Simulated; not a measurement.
Two inputs for Li2Ge2O5

Cell: a Materials Project structure (computed, not necessarily an observed phase).

Space group Ccc2 (No. 37); a = 5.9417, b = 15.2926, c = 4.9491 Å.

| site | Wyckoff | site symmetry | x | y | z |
| --- | --- | --- | --- | --- | --- |
| Li | 8d | 1 | 0.8509 | 0.0555 | 0.3952 |
| Ge | 8d | 1 | 0.6608 | 0.1457 | 0.9011 |
| O9 | 8d | 1 | 0.1599 | 0.0661 | 0.5090 |
| O11 | 4c | ..2 | 0.7500 | 0.7500 | 0.4944 |
| O14 | 8d | 1 | 0.6138 | 0.8654 | 0.0474 |

One atom of each set is listed; the run and its k-mesh use a cell of 18 atoms with edges of 8.20, 8.20, 4.95 Å.

Reference run. Method: Kohn–Sham DFT, PBE, plane waves and PAW, scalar-relativistic, 420 eV cutoff, Γ-centred 4×4×4 k-points, Fermi–Dirac smearing 0.02 eV.

Problem. The input is changed as follows: `basis.ecutwfc`: not typed → 25.7 Ry. What happens to V_zz (10²¹ V/m²) and η?

Solution. 

```
site  V_zz reference  η reference  V_zz changed  η changed
  Li           0.088         0.60          0.10       0.38
  Ge           -9.07         0.37         -9.05       0.37
  O9           10.40         0.05         10.27       0.05
 O11           13.83         0.31         13.64       0.31
 O14           10.68         0.84         10.55       0.84
```

The largest change of V_zz is on O11, from 13.83 to 13.64. In per cent, |V_zz| changes by 0 on Ge, -1 on O (all sites that start above 0.5). SCF iterations: 7 and 8. New warnings: cutoff below recommended. In the changed run the cutoff of 350 eV lies below the one recommended for these PAW files, yet the gradients stay close to the reference.

On the reference run: At this cell the PBE pressure is 5 GPa, so with PBE the cell would grow if it were relaxed. The entry's cell may itself be off. The largest force is 0.4 eV/Å, so the atoms aren't at the calculated equilibrium and relaxing them would move these values. With these PAW files V_zz is typically within 2 to 3 % of all-electron values, but misses above 10 % occur on Li.

Timing: of two timed runs behind this (inputs of 18 atoms), the shorter needed 34 s of wall time and the longer 46 s, on one thread of Arm Neoverse V2. Launch command: `dft run input.yaml --threads 1 --pin off --max-ram 2560MiB --backend cpu --events-out ev --progress --plain --runs-dir out`. The hosts were shared, and the program was a development build.
